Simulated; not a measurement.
Before relaxation, 1 COS a cell, flat, over a hollow Zr-Zr-Zr site (Zr, P6_3/mmc (No. 194), (1 0 0) face):

```
Zr O C S
1.0
     6.37101    0.00000    0.00000
     0.00000    5.11009    0.00000
     0.00000    0.00000   24.43703
Zr O C S
12 1 1 1
Direct
  0.50000 0.75000 0.32737
  0.00000 0.75000 0.32737
  0.75000 0.25000 0.36500
  0.25000 0.25000 0.36500
  0.75000 0.75000 0.44026
  0.25000 0.75000 0.44026
  0.00000 0.25000 0.47756
  0.50000 0.25000 0.47756
  0.00000 0.75000 0.55143
  0.50000 0.75000 0.55143
  0.25000 0.25000 0.58599
  0.75000 0.25000 0.58599
  0.00000 0.08333 0.69894
  0.18841 0.02444 0.69894
  0.43374 0.94776 0.69894
```

The calculation used DFT PBE+D3(BJ), scalar-relativistic, plane waves, PAW. Plane waves to 420 eV, a k mesh through Γ of 3×4×1 on the computed 15-atom cell and Gaussian smearing (0.10 eV); no spin polarisation. A dipole correction removes the field between periodic images along c.

Atoms 1, 2, 3, 4, 5, 6 (counted from 1) are held. The cell is fixed. Force threshold 0.04 eV/Å.

(1) Where does it end?

The end is the local minimum or symmetric point that this start leads to. The slab is only 6.4 Å thick, so the energy isn't converged with thickness.

Results:

(1) The energy falls by 3.115 eV in 18 steps, to:

```yaml
crystal:
  lattice:
    - [6.37101, 0.00000, 0.00000]
    - [0.00000, 5.11009, 0.00000]
    - [0.00000, 0.00000, 24.43703]
  atoms:
    - { symbol: Zr, position: [0.50000, 0.75000, 0.32737] }
    - { symbol: Zr, position: [0.00000, 0.75000, 0.32737] }
    - { symbol: Zr, position: [0.75000, 0.25000, 0.36500] }
    - { symbol: Zr, position: [0.25000, 0.25000, 0.36500] }
    - { symbol: Zr, position: [0.75000, 0.75000, 0.44026] }
    - { symbol: Zr, position: [0.25000, 0.75000, 0.44026] }
    - { symbol: Zr, position: [0.99806, 0.24956, 0.47803] }
    - { symbol: Zr, position: [0.50427, 0.24995, 0.47870] }
    - { symbol: Zr, position: [0.99500, 0.74876, 0.54963] }
    - { symbol: Zr, position: [0.50038, 0.74916, 0.54796] }
    - { symbol: Zr, position: [0.24048, 0.24822, 0.58903] }
    - { symbol: Zr, position: [0.76344, 0.24791, 0.59621] }
    - { symbol: O, position: [0.82955, 0.24499, 0.68115] }
    - { symbol: C, position: [0.01641, 0.24604, 0.66103] }
    - { symbol: S, position: [0.25622, 0.24448, 0.69206] }
```

Cost: 1 run of about 22 core-minutes, on Arm Neoverse V2 (shared hosts).